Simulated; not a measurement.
Runs of the program on CaHBr. It takes space group P4/nmm (No. 129, tetragonal). The conventional cell has a = 3.858 Å, b = 3.858 Å, c = 7.911 Å, α = 90.00°, β = 90.00°, γ = 90.00°. Br (site symmetry 4mm) has 4 Ca at 3.11 Å and 4 H at 3.25 Å as nearest neighbours. Around Ca (site symmetry 4mm) lie 4 H at 2.22 Å. H (site symmetry -4m2) has 4 Ca at 2.22 Å as nearest neighbours.

```tsv
task	level	cell	cutoff (eV)	points for each segment of the path	gap on the mesh (eV)	pressure (GPa)	relaxed volume (Å³/atom)
relaxation of cell and atoms	PBEsol	relaxed	420	-	3.81	0.0	19.13
relaxation of cell and atoms	r2SCAN	relaxed	500	-	4.62	0.0	(b)
relaxation of cell and atoms	LDA	relaxed	420	-	3.42	0.0	(c)
band structure	r2SCAN	as given	500	14	4.36	(a)	-
```

Alike in all rows: potentials or basis built-in PAW; no spin polarisation; k mesh 7 × 7 × 4; smearing fermi-dirac 0.05 eV.

Q: Estimate the missing entries.

A: (a) 0.7; (b) 20.16; (c) 17.68.

Caveats: the PAW data sets come from PBE, with cores solved anew for the run's functional, which leaves a small shift of forces and pressure; odd divisions of the mesh miss points on the zone boundary, where band edges often lie, so the gap on the mesh can be too wide (some runs); the plane-wave basis is chosen anew once the cell has moved, so the energies of steps on either side of that aren't comparable (some runs); the k mesh misses the band edges, so the gap on the mesh is wider than the one along the path (some runs); forces of over 1 eV/Å show positions far from the minimum, so gaps and moduli don't describe the material at rest (some runs).

A k mesh can miss the band edges, and the runs leave out spin-orbit coupling on Br.

Runs at the PBE level aren't shown here.

Wall times with 6 atoms in the input: r2SCAN band structure, 52 s; PBEsol cell relaxation, 62 s; LDA cell relaxation, 62 s; r2SCAN cell relaxation, 2.1 min. They ran on 2 threads of Intel Xeon at 2.5 GHz (Skylake/Cascade Lake). Launch command: `dft run input.yaml --threads 2 --pin off --max-ram 5632MiB --backend cpu --events-out ev --progress --plain --runs-dir out`. The times give a sense of scale, and aren't a controlled comparison. The hosts were shared, so the times are rough. The program was a development build.
